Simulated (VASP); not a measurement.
# HfB: single point with PBE

The system is HfB.

```
Hf B
1.0
     0.00000    2.31000    2.31000
     2.31000    0.00000    2.31000
     2.31000    2.31000    0.00000
Hf B
1 1
Direct
  0.49304 0.44162 0.57680
  0.00696 0.05838 0.92320
```

The cell isn't the ideal one: atom 2 moved 0.45 Å.

```json
{
 "Program": "VASP 6.6.1",
 "Task": "single point",
 "Functional": "PBE",
 "Potentials or basis": "VASP PAW PBE potentials, release 64 (Hf_pv, B)",
 "Cutoff": "520 eV",
 "k mesh": "10 × 10 × 10",
 "Occupations": "fermi-dirac, width 0.05 eV",
 "Spin": "no spin polarisation"
}
```

The pressure is 45.0 GPa, the largest force is 5.671 eV/Å and the band gap on the k mesh is none (metal or under the smearing width).

Forces on the atoms (eV/Å):
```
Hf  -0.672 -4.225  3.723
B    0.672  4.225 -3.723
```

Stress tensor (GPa, compression positive):
```
25.45 -4.61  4.20
-4.61 56.90 16.97
 4.20 16.97 52.67
```

Levels at points of the mesh, in eV from the Fermi level:
| k point | band 5 | band 6 | band 7 | band 8 | band 9 | band 10 |
| --- | --- | --- | --- | --- | --- | --- |
| (0.00, 0.00, 0.00) | 0.04 | 0.46 | 1.00 | 2.08 | 3.62 | 6.17 |
| (0.50, 0.00, 0.00) | -4.17 | -1.19 | -0.61 | 5.35 | 5.70 | 7.01 |
| (0.00, 0.50, 0.00) | -3.79 | -1.57 | -1.21 | 5.86 | 6.05 | 6.97 |
| (0.00, 0.00, 0.50) | -3.63 | -1.82 | -1.71 | 6.11 | 6.44 | 7.39 |
| (0.50, 0.50, 0.50) | -4.15 | -1.20 | -0.62 | 5.42 | 5.64 | 7.01 |
| (0.50, 0.50, 0.00) | -2.17 | -0.87 | 1.95 | 3.47 | 6.61 | 7.32 |
| (0.00, 0.50, 0.50) | -2.60 | -1.09 | 1.50 | 4.48 | 6.95 | 7.59 |
| (0.50, 0.00, 0.50) | -2.08 | -0.82 | 1.98 | 3.35 | 6.56 | 7.27 |

Wall time 63 s on 1 thread of Intel(R) Xeon(R) Platinum 8488C (Sapphire Rapids) (shared host), peak memory 0.29 GiB.

Caveat: the pressure on the cell as given is tens of GPa; forces of over 1 eV/Å show positions far from the minimum, so gaps and moduli don't describe the material at rest. Spin-orbit coupling is left out, which matters for the levels of Hf.
